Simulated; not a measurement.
## Trial inputs on TiRh

The reference input for the program (plane-wave DFT with PAW):

```yaml
crystal:
  lattice:
    - [2.988, 0.0, 0.0]
    - [0.0, 2.988, 0.0]
    - [0.0, 0.0, 3.35]
  atoms:
    - { symbol: Ti, position: [0.5, 0.5, 0.5] }
    - { symbol: Rh, position: [0.0, 0.0, 0.0] }
basis:
  ecutwfc: 420
kpoints:
  mp_grid: { grid: [6, 6, 4] }
hamiltonian:
  xc: pbe
scf:
  occupations: { method: gaussian, width: 0.1 }
output:
  forces: true
  stress: true
  eigenvalues: true
```

Command:

```bash
dft run input.yaml --threads 1 --pin off --max-ram 1331MiB --backend cpu --events-out ev --progress --plain --runs-dir out
```

The run converges in 6 SCF iterations on 30 irreducible k-points: pressure 0.50 GPa, no gap.

The inputs are trials, many of them unsound on purpose. Their numbers show the effect of the settings and aren't properties of the material. Each trial's input is given as a difference from the reference's; energies are extrapolated to zero smearing where there is one, and pressure is positive in compression.

**Question.** Trial 1:

```diff
 crystal:
   atoms:
-    - { symbol: Ti, position: [0.5, 0.5, 0.5] }
-    - { symbol: Rh, position: [0.0, 0.0, 0.0] }
+    - { symbol: Ti, position: [0.5, 0.5, 0.5], spin: -0.1 }
+    - { symbol: Rh, position: [0.0, 0.0, 0.0], spin: -0.1 }
-basis:
-  ecutwfc: 420
+basis: {}
 scf:
+  lower_state_search: "off"
+  max_iter: 59
 output:
+  populations: true
+magnetization:
+  spin_polarized: true
+  initial_magnetization: 1.3
+  spin_locking: { lock_magnetization: hard }
```

What does the program give?

**Answer.** The program refuses the input:

```text
Error: inconsistent input (crystal.atoms[].spin, magnetization.initial_magnetization): Σ_i spin_i = -0.200000 μB but magnetization.initial_magnetization = 1.300000 μB (|Δ| = 1.50e0 > 1e-4); adjust per-atom `spin:`, `per_species`, or `initial_magnetization` to agree
```

Next try, with these keys changed back:

```diff
 crystal:
   atoms:
-    - { symbol: Ti, position: [0.5, 0.5, 0.5], spin: -0.1 }
-    - { symbol: Rh, position: [0.0, 0.0, 0.0], spin: -0.1 }
+    - { symbol: Ti, position: [0.5, 0.5, 0.5] }
+    - { symbol: Rh, position: [0.0, 0.0, 0.0] }
 scf:
-  lower_state_search: "off"
 output:
-  populations: true
-magnetization:
-  spin_polarized: true
-  initial_magnetization: 1.3
-  spin_locking: { lock_magnetization: hard }
```

The run converges in 6 SCF iterations on 30 irreducible k-points: the reference's energy to 0.01 meV per atom, pressure 0.50 GPa, no gap.

**Question.** Trial 2:

```diff
 hamiltonian:
+  hubbard: { sites: [{ species: Rh, l: d, u: 5.1, j: 0.34 }] }
```

What happens?

**Answer.** The run converges in 11 SCF iterations on 30 irreducible k-points: pressure 1.59 GPa, no gap. It warns that the count of filled bands differs between k-points. Under a U the state reached may not be the lowest.

**Question.** Trial 3:

```diff
 crystal:
+  symmetry: { tolerance: 0.01 }
 basis:
+  ecutrho_ratio: 3
 scf:
-  occupations: { method: gaussian, width: 0.1 }
+  occupations: { method: gaussian, width: 0.02 }
```

How does this run end?

**Answer.** The run converges in 6 SCF iterations on 30 irreducible k-points: energy 0.12 meV per atom above the reference, pressure 0.36 GPa, no gap. It warns that the density cutoff lies under the recommended one.

**Question.** Trial 4 (one atom moved):

```diff
 crystal:
   atoms:
-    - { symbol: Ti, position: [0.5, 0.5, 0.5] }
+    - { symbol: Ti, position: [0.5, 0.5, 0.6492537313] }
 scf:
-  occupations: { method: gaussian, width: 0.1 }
+  occupations: { method: fermi_dirac, width: 0.012 }
+  n_extra_bands: 1
 output:
-  eigenvalues: true
+  eigenvalues: false
```

How does this run end?

**Answer.** The run converges in 6 SCF iterations on 30 irreducible k-points: energy 308 meV per atom above the reference, pressure 16.96 GPa, largest force 2.429 eV/Å.

**Question.** Trial 5:

```diff
 kpoints:
-  mp_grid: { grid: [6, 6, 4] }
+  mp_grid: { grid: [6, 1, 4], shift: [0.25, 0.25, 0.25] }
 scf:
+  mixing: { beta: 0.034, ndim: 2 }
+  initial_density: { chi_scale: 0, normalization: atom }
+  max_iter: 66
```

How does this run end?

**Answer.** The run converges in 16 SCF iterations on 24 irreducible k-points: energy 273 meV per atom below the reference, pressure -1.82 GPa, no gap. It warns that the mesh lowers the symmetry.

**Question.** Trial 6:

```diff
 scf:
+  n_extra_bands: 0
+  eigensolver: { real_solve: false }
+  max_iter: 87
```

What does the program give?

**Answer.** The program refuses the input:

```text
Error: inconsistent input (scf.n_extra_bands, scf.occupations.method): n_bands = 15 leaves no empty band above the 15 bands per channel that the deck's 29 electrons occupy, and the occupations search for the Fermi level (a smearing at a finite width, or tetrahedra): a level found among occupied bands alone can fill a metal as an insulator …
```

Next try, with these keys changed back:

```diff
 scf:
-  n_extra_bands: 0
```

The run converges in 6 SCF iterations on 30 irreducible k-points: the reference's energy to 0.01 meV per atom, pressure 0.50 GPa, no gap.

**Question.** Trial 7:

```diff
 crystal:
   atoms:
-    - { symbol: Ti, position: [0.5, 0.5, 0.5] }
-    - { symbol: Rh, position: [0.0, 0.0, 0.0] }
+    - { symbol: Ti, position: [0.963, 1.482, 0.895] }
+    - { symbol: Rh, position: [0.463, 0.982, 0.395] }
-basis:
-  ecutwfc: 420
+basis: {}
 hamiltonian:
-  xc: pbe
+  xc: lda-pz81
 scf:
-  occupations: { method: gaussian, width: 0.1 }
+  occupations: { method: methfessel_paxton }
+  mixing: { ndim: 2 }
+  initial_density: { chi_scale: 0, normalization: atom }
+  max_iter: 97
```

What does the program give?

**Answer.** The program refuses the input:

```text
Error: YAML parse error: error: line 13 column 7: hamiltonian.xc: unknown variant `lda-pz81`, expected one of `lda`, `lda-pw`, `pw92`, `pbe`, `pbesol`, `rpbe`, `revpbe`, `blyp`, `pbe0`, `revpbe0`, `b3lyp`, `b3lyp5`, `hse06`, `wpbeh`, `hiss`, `lc_wpbe`, `cam_b3lyp`, `hf`, `r2scan` …
```

Next try, with these keys changed back:

```diff
 hamiltonian:
-  xc: lda-pz81
+  xc: pbe
```

The run converges in 8 SCF iterations on 30 irreducible k-points: energy 0.08 meV per atom above the reference, pressure 0.44 GPa, no gap.

**Question.** Trial 8:

```diff
 scf:
+  eigensolver: { kind: davidson }
+  max_iter: 80
+  convergence: { dr2_threshold: "1e-4 eV" }
 output:
+  dos: { projected: true }
```

What does the program give?

**Answer.** The run converges in 6 SCF iterations on 30 irreducible k-points: the reference's energy to 0.01 meV per atom, pressure 0.50 GPa, no gap. It warns that the SCF threshold is loose for the forces; that the SCF threshold is loose for the stress.

**Question.** Trial 9:

```diff
 kpoints:
-  mp_grid: { grid: [6, 6, 4] }
+  mp_grid: { grid: [2, 2, 1], shift: [0.25, 0.25, 0.25] }
 scf:
-  occupations: { method: gaussian, width: 0.1 }
+  occupations: { method: cold, width: "0.01 Ry" }
+  max_iter: 30
+  convergence: { dr2_threshold: "1e-4 eV" }
 output:
+  populations: true
+magnetization:
+  spin_polarized: true
+  initial_magnetization: 1.0
```

What does the program give?

**Answer.** The run converges in 11 SCF iterations on 3 irreducible k-points: energy 118 meV per atom below the reference, pressure -0.34 GPa, cell moment 1.00 μB. It warns that the SCF threshold is loose for the forces; that the state wasn't tested for a lower one; that the SCF threshold is loose for the stress; that the mesh lowers the symmetry.

**Question.** Trial 10:

```diff
 kpoints:
-  mp_grid: { grid: [6, 6, 4] }
+  mp_grid: { grid: [1, 1, 2] }
 hamiltonian:
-  xc: pbe
+  xc: pw92
 scf:
-  occupations: { method: gaussian, width: 0.1 }
+  occupations: { method: methfessel_paxton, width: "0.01 Ry" }
+  eigensolver: { mixed_precision: false }
+  max_iter: 73
```

What does the program give?

**Answer.** The run converges in 13 SCF iterations on 2 irreducible k-points: pressure -13.20 GPa, no gap.

Wall time of the runs with 2 atoms in the input, where recorded: LDA single point, 1.7 s; PBE single point (9 runs), 2.4 to 3.8 s each; PBE+U single point, 6.1 s. They ran on one thread (processor not recorded). Each time covers all that its run computed. The program was a development build.
